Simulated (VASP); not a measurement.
**NbRu3 under changes of volume**

One of the cells (14.954 Å³/atom); the others are scaled copies at fixed shape and fractional positions:

```
Ru Nb
1.0
     3.91084    0.00000    0.00000
     0.00000    3.91084    0.00000
     0.00000    0.00000    3.91084
Ru Nb
3 1
Cartesian
  1.9554 0.0000 1.9554
  1.9554 1.9554 0.0000
  0.0000 1.9554 1.9554
  0.0000 0.0000 0.0000
```

The cell comes from a database or a generator and needn't be the stable form of this composition.

* Program: VASP 6.6.1
* Functional: PBEsol
* Potentials or basis: VASP PAW PBE potentials, release 64 (Ru_pv, Nb_sv)
* Cutoff: 520 eV
* k mesh: 7 × 7 × 7
* Occupations: fermi-dirac, width 0.05 eV
* Spin: no spin polarisation

| volume (Å³/atom) | energy over the lowest point (meV/atom) | pressure (GPa) |
| --- | --- | --- |
| 13.781 | ? | ? |
| 14.074 | 2.22 | 4.3 |
| 14.367 | 0.00 | -2.0 |
| 14.954 | 26.70 | -12.5 |
| 15.247 | 53.43 | -16.9 |
| 15.540 | 87.79 | -20.8 |

What does the run at 13.781 Å³/atom give?

Energy over the lowest point 16.50 meV/atom; pressure 11.2 GPa.

Worked out: A Birch-Murnaghan fit of order 3 (a polynomial in V^(-2/3)) to the other rows has its minimum at 14.28 Å³/atom with B0 = V·E''(V) = 296 GPa and B' = 4.5. It gives 16.48 meV/atom at 13.781 Å³/atom, against the run's 16.50, and -dE/dV = 11.3 GPa, against 11.2.

Energies are extrapolated to zero smearing.

Caveats: the PAW data sets were made with another functional, which shifts forces and pressure a little.

Run times: 6 timed runs behind this (PBEsol equation of state; inputs of 4 atoms) needed 44 to 61 s of wall time each (median 48 s), on one MPI rank of Intel Xeon Platinum 8488C (Sapphire Rapids). Launch command: `mpirun -np 1 vasp_std > vasp.out`. The hosts were shared, so the times are rough.
